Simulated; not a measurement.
# NMR crystallography of BaBr₂: given against relaxed positions

Start: a COD entry.

```cif
data_BaBr2
_symmetry_space_group_name_H-M 'Pnma'
_symmetry_Int_Tables_number 62
_cell_length_a 8.2760
_cell_length_b 4.9560
_cell_length_c 9.9190
_cell_angle_alpha 90.000
_cell_angle_beta 90.000
_cell_angle_gamma 90.000
loop_
_atom_site_label
_atom_site_type_symbol
_atom_site_symmetry_multiplicity
_atom_site_Wyckoff_symbol
_atom_site_fract_x
_atom_site_fract_y
_atom_site_fract_z
Ba Ba 4 c 0.2447 0.2500 0.1149
Br5 Br 4 c 0.0284 0.2500 0.8401
Br9 Br 4 c 0.1422 0.2500 0.4272
```

One atom of each set is listed.

The numbers come from a DFT calculation (PBE, plane waves and PAW, scalar-relativistic, 420 eV cutoff, Γ-centred 4×6×3 k-points, Fermi–Dirac smearing 0.02 eV).

The largest force at the start is 0.21 eV/Å. Relaxing the ions at fixed cell moves them by 0.082 Å at most (atom 5, Br) and 0.048 Å rms. End positions:

Ba (0.2465, 0.2500, 0.1155)
Br5 (0.0254, 0.2500, 0.8322)
Br9 (0.1422, 0.2500, 0.4278)

```json
{"site": "Ba", "moved (Å)": "0.016", "first shell before": "9 Br at 3.21–3.83 Å", "first shell after": "9 Br at 3.22–3.79 Å", "V_zz before (10²¹ V/m²)": "-4.16", "η before": "0.30"}
{"site": "Br5", "moved (Å)": "0.082", "first shell before": "5 Ba at 3.26–3.83 Å", "first shell after": "5 Ba at 3.35–3.79 Å", "V_zz before (10²¹ V/m²)": "-3.09", "η before": "0.11"}
{"site": "Br9", "moved (Å)": "0.006", "first shell before": "4 Ba at 3.21–3.32 Å", "first shell after": "4 Ba at 3.22–3.30 Å", "V_zz before (10²¹ V/m²)": "5.07", "η before": "0.01"}
```

Q: What are V_zz and η after the relaxation?

A: 

```csv
site,V_zz after,η after,change of V_zz
Ba,-4.31,0.68,-0.15
Br5,-3.70,0.11,-0.61
Br9,4.79,0.11,-0.28
```

The largest change of V_zz is on Br5, from -3.09 to -3.70. The whole tensor moves most on Ba, by 1.19 along its most changed direction. In per cent, |V_zz| changes by +4 on Ba, -5 to +20 on Br (all sites that start above 0.5). Where |V_zz| stays above 0.1, η moves most on Ba, from 0.30 to 0.68.

Without spin–orbit coupling (the program notes it for Ba) the gradients can shift by some per cent, and by up to a factor of two, as the program warns.

Timing: of two timed runs behind this (inputs of 12 atoms), the shorter took 57 s of wall time and the longer 1.9 min, on one thread of Arm Neoverse V1. Launch command: `dft run input.yaml --threads 1 --pin off --max-ram 2560MiB --backend cpu --events-out ev --progress --plain --runs-dir out`. The hosts were shared, so the times are rough. The program was a development build.
